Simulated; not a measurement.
The system is SiO2 (Cristobalite).

```
Si O
1.0
     4.98200    0.00000    0.00000
     0.00000    4.98200    0.00000
     0.00000    0.00000    6.96300
Si O
4 8
Direct
  0.79897 0.20103 0.75000
  0.70103 0.70103 0.50000
  0.20103 0.79897 0.25000
  0.29897 0.29897 0.00000
  0.10347 0.23989 0.82187
  0.26011 0.60347 0.07187
  0.89653 0.76011 0.32187
  0.73989 0.39653 0.57187
  0.60347 0.26011 0.92813
  0.76011 0.89653 0.67813
  0.39653 0.73989 0.42813
  0.23989 0.10347 0.17813
```

* Program: an electronic-structure code
* Task: relaxation of cell and atoms
* Functional: PBE
* Potentials or basis: built-in PAW
* Cutoff: 420 eV (not typed: the program's choice for these potentials)
* k mesh: 6 × 6 × 4
* Occupations: fermi-dirac, width 0.05 eV
* Spin: no spin polarisation

At the start: volume 14.40 Å³/atom.

Q: Where does the relaxation end?

A: It ends after 10 steps and the volume is 15.28 Å³/atom (+6.1 %); space group P4_12_12 (No. 92, to 0.05 Å).

The path:
| step | energy change (eV) | largest force (eV/Å) | volume (Å³) |
| --- | --- | --- | --- |
| 1 | 0.0000 | 0.4092 | 172.82 |
| 2 | -0.0775 | 0.2132 | 176.25 |
| 3 | -0.0984 | 0.0156 | 179.94 |
| 4 | -0.0981 | 0.0112 | 180.07 |
| 5 | -0.1284 | 0.0114 | 180.07 |
| 6 | -0.1262 | 0.0138 | 181.26 |
| 7 | -0.1222 | 0.0013 | 182.77 |
| 8 | -0.1315 | 0.0013 | 182.77 |
| 9 | -0.1300 | 0.0009 | 183.32 |
| 10 | -0.1316 | 0.0009 | 183.32 |

Final structure:
```
Si O
1.0
     5.08235    0.00000    0.00000
     0.00000    5.08235    0.00000
     0.00000    0.00000    7.09696
Si O
4 8
Direct
  0.79406 0.20594 0.75000
  0.70594 0.70594 0.50000
  0.20594 0.79406 0.25000
  0.29406 0.29406 0.00000
  0.09385 0.24110 0.82558
  0.25890 0.59385 0.07558
  0.90615 0.75890 0.32558
  0.74110 0.40615 0.57558
  0.59385 0.25890 0.92442
  0.75890 0.90615 0.67442
  0.40615 0.74110 0.42442
  0.24110 0.09385 0.17442
```

Caveat: the plane-wave basis is chosen anew once the cell has moved, so the energies of steps on either side of that aren't comparable; the pressure holds a Pulay correction of +0.5 GPa for the finite cutoff.

Run time: the PBE cell relaxation behind this (12 atoms in its input) took 25 s (wall time) on 4 threads of Intel Xeon 6975P-C (Granite Rapids), with a peak memory of 0.66 GiB. Command: `dft run input.yaml --threads 4 --pin off --max-ram 11264MiB --backend cpu --events-out ev --progress --plain --runs-dir out`. The host was shared, and the program was a development build.
